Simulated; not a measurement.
HgSe:

```
CELL_PARAMETERS angstrom
0.00000 2.90461 2.90461
2.90461 0.00000 2.90461
2.90461 2.90461 0.00000
ATOMIC_POSITIONS crystal
Hg 0.00000 0.00000 0.00000
Se 0.50000 0.50000 0.50000
```

Measurements of this composition are mostly on another form, of space group No. 216.

Base run:

```yaml
Program: an electronic-structure code
Functional: RPBE
Potentials_or_basis: built-in PAW
Cutoff: "420 eV (not typed: the program's choice for these potentials)"
k_mesh: 8 × 8 × 8
Occupations: fermi-dirac, width 0.05 eV
Spin: no spin polarisation
```

Its results: band gap on the k mesh none (metal or under the smearing width); pressure 1.8 GPa.

**Question.** The run is repeated on the same cell with these changes: functional from RPBE to PBE. What comes out?

**Answer.** Band gap on the k mesh none (metal or under the smearing width); pressure -0.4 GPa.

PBE binds more tightly than RPBE, so the same cell stands under less pressure.

Caveats: spin-orbit coupling is left out, which moves the levels of the heavy elements; the PAW data sets come from PBE, with cores solved anew for the run's functional, which leaves a small shift of forces and pressure (some runs).

Wall-clock times with 2 atoms in the input: PBE band structure, 2.8 s; RPBE band structure, 2.9 s. They ran on 2 threads of Arm Neoverse V1. The times give a sense of scale, and aren't a controlled comparison. The hosts were shared with other jobs. The program was a development build.
